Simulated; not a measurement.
# SrFe2As2 (I4/mmm): reference runs

Aim: a first look at SrFe2As2 with PBEsol, on the cell as given.

Program: an electronic-structure code. These are calculated values, not measurements. Logs are shortened: lines on timing, memory, paths and dates and some standing lists are left out, and cuts for length are marked.

## (1) Starting point

The structure is tetragonal, space group I4/mmm (No. 139). Conventional cell: a = 3.924 Å, b = 3.924 Å, c = 12.364 Å, α = 90.00°, β = 90.00°, γ = 90.00°. Sr (site symmetry 4/mmm) is surrounded by 8 As at 3.27 Å and 8 Fe at 3.66 Å. As (site symmetry 4mm) has 4 Fe at 2.39 Å as nearest neighbours. Fe (site symmetry -4m2) has 4 As at 2.39 Å as nearest neighbours.

## (2) Single point, PBEsol, collinear spin, ferromagnetic start

input.yaml reads:

```yaml
crystal:
  lattice:
    - [-1.96215, 1.96215, 6.1822]
    - [1.96215, -1.96215, 6.1822]
    - [1.96215, 1.96215, -6.1822]
  atoms:
    - { symbol: Sr, position: [0.0, 0.0, 0.0] }
    - { symbol: As, position: [0.64, 0.64, 0.0] }
    - { symbol: As, position: [0.36, 0.36, 0.0] }
    - { symbol: Fe, position: [0.75, 0.25, 0.5], spin: 3.0 }
    - { symbol: Fe, position: [0.25, 0.75, 0.5], spin: 3.0 }
hamiltonian:
  xc: pbesol
  pseudopotentials: { kind: paw }
magnetization:
  spin_polarized: true
kpoints:
  mp_grid: { grid: [10, 10, 10] }
scf:
  occupations: { method: fermi_dirac, width: 0.05 }
output:
  forces: true
  stress: true
  eigenvalues: true
```

Potentials or basis: built-in PAW.

Run with:

```sh
dft run input.yaml --threads 2 --pin off --max-ram 5632MiB --backend cpu --events-out ev --progress --plain --runs-dir out
```

The log of the run:

```text
Warning: RAYON_NUM_THREADS=2 ignored (pool sized by the plan → 2); use --threads N
basis.fft_grid_basis auto: the FFT boxes are laid along the combinations [[1, 0, 1], [0, 1, 1], [0, 0, 1]] of the cell's own vectors, 3.924, 3.924 and 6.776 Å long. The dense box has 27×27×48 points. Along the cell's own vectors, as sized, it would have 48×48×48, 3.16 times as many. Of the 16 symmetry operations that the crystal satisfies within crystal.symmetry.tolerance (time reversal apart; of a slab, those that keep its plane) the dense box along the cell's own vectors carries 16, and the one as laid loses 12 of those. basis.fft_grid_basis: typed keeps the cell's own vectors: state it where this run's energies or levels are differenced outside the engine with another run's, or held beside a run that keeps those vectors.
Engine: dft, aarch64-unknown-linux-gnu
Pseudopotentials: kind: paw
Pseudopotential: Sr, paw, valence charge 10, recommended cutoff 420 eV (normal), Sr.paw
Pseudopotential: As, paw, valence charge 15, recommended cutoff 420 eV (normal), As.paw
Pseudopotential: Fe, paw, valence charge 16, recommended cutoff 420 eV (normal), Fe.paw
Functional definition: PBEsol
  exchange = pbesol_x
  correlation = pbesol_c
Crystal: 5 atoms, lattice volume = 95.207 Å³
Basis set: ecut = 420 eV, 1897 PW (Γ), FFT grids on a1+a3, a2+a3, a3, exchange–correlation on 54×54×96 points (8 copies of the dense FFT grid, shifted against one another)
Bands: 47, of which v1, the nominal top of the filled ones, is band 36 counted from 1 (35 counted from 0)
Symmetry: 16 space group operations
Space group: I4/mmm (ITA 139), of the structure as read, at distance tolerance 4.6e-5 Å
Magnetic group: BNS 139.531 (UNI 1191), of the structure as read, at distance tolerance 4.6e-5 Å
k-points: 102 of 1000
Non-local potential: Sr, projectors of the file, l = 0: 3, l = 1: 2, l = 2: 2
Non-local potential: As, projectors of the file, l = 0: 2, l = 1: 2, l = 2: 3, l = 3: 1
Non-local potential: Fe, projectors of the file, l = 0: 3, l = 1: 2, l = 2: 3, l = 3: 1
PAW form: soft (Blöchl's): semilocal exchange-correlation on the pseudo side does not see the compensation charge
PAW frozen core: Sr, regenerated for the run's functional, and the local potential with it (the file was generated under x = pbe(κ = 0.804, μ = 0.2195149727645171), c = pbe(β = 0.06672455060314922))
PAW frozen core: As, regenerated for the run's functional, and the local potential with it (the file was generated under x = pbe(κ = 0.804, μ = 0.2195149727645171), c = pbe(β = 0.06672455060314922))
PAW frozen core: Fe, regenerated for the run's functional, and the local potential with it (the file was generated under x = pbe(κ = 0.804, μ = 0.2195149727645171), c = pbe(β = 0.06672455060314922))
PAW one-centre angular grid: Sr, 110 points (default); XC on 64 Gauss nodes
PAW one-centre angular grid: As, 590 points (default); XC on 64 Gauss nodes
PAW one-centre angular grid: Fe, 590 points (default); XC on 64 Gauss nodes
Initial density: superposition of atomic densities (chi_scale 0.1, normalization cell, long waves kept (reshape's long-wave potential 0.03 eV rms))
Starting moments: Σ|m| = 6 μB on 2 of 5 sites
Initial wavefunctions: pseudopotential atomic-orbital guess
Functional: x = pbesol(κ = 0.804, μ = 0.12345679012345678), c = pbesol(β = 0.046)
SCF iter   1: F=—  HF=-22017.642956 eV  |F-HF|=—  |Δ(HF+E_count)|=         —  Δρ=2.96e-2 (↑2.96e-2 ↓2.30e-2)  dr2=2.83e0  dr2_m=1.60e-1  M=5.026 μB ∫|m|=5.357 μB  β_m=0.30  ethr=3.10e-3  ⟨swp⟩=7.4  Hψ=41124  notcnv=0  defer=17
Mixer restart at iter 1: flushing history
[... 52 lines left out ...]
Free energy (F): -22018.653412 eV
Harris-Foulkes:  -22018.653412 eV  (|F-HF|=1.59e-8)
Internal energy: -22018.613673 eV  (E = F + TS)
E sigma→0 (E₀):  -22018.633543 eV
Entropy (-TS):   -0.039739 eV (-7.948 meV/atom)
Fermi energy:    12.358447 eV
--- Per-component energies (eV) ---
  E_band       = -1077.811283
  E_kinetic    = 1157.283393
  E_local      = -11040.729161  (includes V_loc(G=0)·N_el)
  E_nonlocal   = -689.561010
  E_hartree    = 5149.694602
  E_xc         = -563.776745
  E_vxc        = -623.684787  (∫ρ·V_xc dr)
  E_paw        = -8903.910479  (= ΣΔE_a)
  E_vpaw       = -180.510057  (= ΣTr[D̂ρ^β])
  E_aug_tail   = 0.001594  (compensation charges beyond the density's cutoff)
  E_ewald      = -7130.041476
  E_core_change = 2.425608  (= ΣΔE_core)
  E_smearing   = -0.039739  (= −TS)
  E_closure    = -0.000000  (closes the sum)
  Σ components = -22018.653412   (vs F -22018.653412, Δ=0.00e0)
--- Forces (eV/Å), atoms counted from 1 ---
  atom   1  Sr     0.00000000    -0.00000000     0.00000000
  atom   2  As     0.00000000     0.00000000     0.93099569
  atom   3  As    -0.00000000     0.00000000    -0.93099569
  atom   4  Fe     0.00000000     0.00000000     0.00000000
  atom   5  Fe    -0.00000000     0.00000000     0.00000000
  max |Σ_I F_I| component: 1.39e-17 eV/Å
--- Stress (GPa, compression-positive) ---
       -5.348207       0.000000       0.000000
        0.000000      -5.348207       0.000000
        0.000000       0.000000      -6.746275
  P = ⅓ Tr σ = -5.8142 GPa (-58.142 kbar)
--- Band table (eV; the first three rows and the last of 204) ---
  k-point 0 ↑: bands = ["-75.0323", "-73.1467", "-41.2982", "-41.2982", "-41.1366", "-39.4270", "-39.4270", "-39.3430", "-23.2297", "-23.0720", "-23.0720", "-23.0672", "-23.0649", "-23.0647", "-23.0647", "-23.0553", "-23.0536", "-23.0526", "-23.0521", "-5.2875", "-5.2245", "-5.2245", "-0.0991", "1.6047", "6.7333", "8.6689", "8.8993", "8.8993", "9.7504", "9.8892", "9.8892", "10.7282", "11.9955", "12.1789", "12.1789", "12.1874", "13.0217", "13.0630", "14.6318", "14.6430", "14.6430", "14.9537", "16.7662", "16.9581", "17.2888", "17.3453", "17.7296"]
  k-point 1 ↑: bands = ["-75.0323", "-73.1467", "-41.2983", "-41.2980", "-41.1365", "-39.4275", "-39.4271", "-39.3430", "-23.2275", "-23.0720", "-23.0717", "-23.0669", "-23.0648", "-23.0647", "-23.0644", "-23.0551", "-23.0536", "-23.0527", "-23.0520", "-5.2751", "-5.2609", "-5.2481", "0.0502", "1.6016", "6.9207", "8.6228", "8.7318", "8.9207", "9.3833", "9.8936", "9.8953", "10.7611", "11.8194", "11.9062", "12.0892", "12.1743", "12.9758", "13.0868", "13.8140", "14.8867", "15.0533", "15.4777", "16.7598", "16.8992", "17.5648", "17.6583", "17.9312"]
  k-point 2 ↑: bands = ["-75.0323", "-73.1467", "-41.2987", "-41.2979", "-41.1364", "-39.4283", "-39.4273", "-39.3429", "-23.2217", "-23.0721", "-23.0717", "-23.0662", "-23.0648", "-23.0644", "-23.0641", "-23.0549", "-23.0530", "-23.0527", "-23.0517", "-5.3415", "-5.3094", "-5.2446", "0.4353", "1.6110", "7.3008", "8.1418", "8.5339", "8.8943", "8.9855", "9.8633", "10.0384", "10.7241", "11.2858", "11.5873", "12.0037", "12.0160", "12.7760", "13.1436", "13.3552", "14.5702", "15.7669", "15.8320", "16.5880", "17.2339", "17.3340", "17.5574", "18.8974"]
  k-point 101 ↓: bands = ["-75.0324", "-73.1466", "-41.2982", "-41.2982", "-41.1366", "-39.4270", "-39.4270", "-39.3430", "-23.2296", "-23.0720", "-23.0720", "-23.0668", "-23.0654", "-23.0647", "-23.0647", "-23.0549", "-23.0535", "-23.0527", "-23.0522", "-5.3052", "-5.2244", "-5.2244", "0.3781", "0.9479", "7.5527", "8.4094", "8.8447", "8.8447", "9.7525", "9.9219", "9.9219", "10.9988", "11.3080", "12.2961", "12.2961", "12.3309", "12.4890", "13.0227", "13.8153", "14.6690", "14.6690", "15.5137", "17.1286", "17.3037", "17.4217", "17.8102", "18.2218"]
```

It took 5.4 min on 2 threads of Arm Neoverse V2, shared host; peak memory 2.6 GiB.

What came out:

- Free energy: -22018.6534 eV
- Pressure: -5.8 GPa
- Largest force: 0.931 eV/Å
- Band gap on the k mesh: none (metal or under the smearing width)
- Net moment: 0.00 μB per cell
- Absolute moment: 3.78 μB per cell
- Site moments: Sr +0.00; As -0.00; Fe -1.68, +1.68 μB

Forces in eV/Å, atoms in the order of the input:
```
Sr   0.000  0.000  0.000
As   0.000  0.000  0.931
As   0.000  0.000 -0.931
Fe   0.000  0.000  0.000
Fe   0.000  0.000  0.000
```

Caveat: the PAW data sets come from PBE, with cores solved anew for the run's functional, which leaves a small shift of forces and pressure; the starting moments weren't kept.
